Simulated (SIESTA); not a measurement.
Runs of SIESTA 5.4.2 on GaP. The structure is hexagonal, space group P6_3mc (No. 186). Conventional cell: a = 3.842 Å, b = 3.842 Å, c = 6.333 Å, α = 90.00°, β = 90.00°, γ = 120.00°. Ga (site symmetry 3m) is surrounded by 4 P at 2.36 to 2.37 Å. Around P (site symmetry 3m) lie 4 Ga at 2.36 to 2.37 Å. Measurements of this composition are mostly on another form, of space group No. 216.

```tsv
level	potentials or basis	gap on the mesh (eV)	pressure (GPa)	largest force (eV/Å)
LDA	PseudoDojo 0.4 standard (LDA files), DZP (energy shift 0.003 Ry; two zetas on semicore shells)	1.20	-2.2	-
BLYP	PseudoDojo 0.4 standard (PBE files), DZP (energy shift 0.003 Ry; two zetas on semicore shells)	1.35	(b)	0.02
AM05	PseudoDojo 0.4 standard (PBEsol files), DZP (energy shift 0.003 Ry; two zetas on semicore shells)	1.31	(a)	-
vdW-DF-cx	PseudoDojo 0.4 standard (PBE files), DZP (energy shift 0.003 Ry; two zetas on semicore shells)	1.31	1.5	0.02
```

Alike in all rows: task band structure; no spin polarisation; cell as given; k mesh 8 × 8 × 4; smearing fermi-dirac 0.05 eV; grid cutoff 800 Ry; energy shift 0.003 Ry.

Problem. Estimate the missing entries.

Solution. (a) 0.1; (b) 6.8.

Caveats: the basis of atomic orbitals isn't converged, which shifts pressures, moduli and gaps; the potentials were made for another functional, which shifts forces and pressure (some runs).

A k mesh can miss the band edges, and the runs leave out spin-orbit coupling on Ga.

Wall times with 4 atoms in the input: BLYP band structure, 1.9 min; LDA band structure, 2.3 min; AM05 band structure, 2.4 min; vdW-DF-cx band structure, 2.9 min. They ran on one thread of Arm Neoverse V1 or Intel Xeon Platinum 8488C (Sapphire Rapids). Launch command of the longest: `siesta GaP.fdf > GaP.out 2>&1`. The times give a sense of scale, and aren't a controlled comparison. The hosts were shared with other jobs.
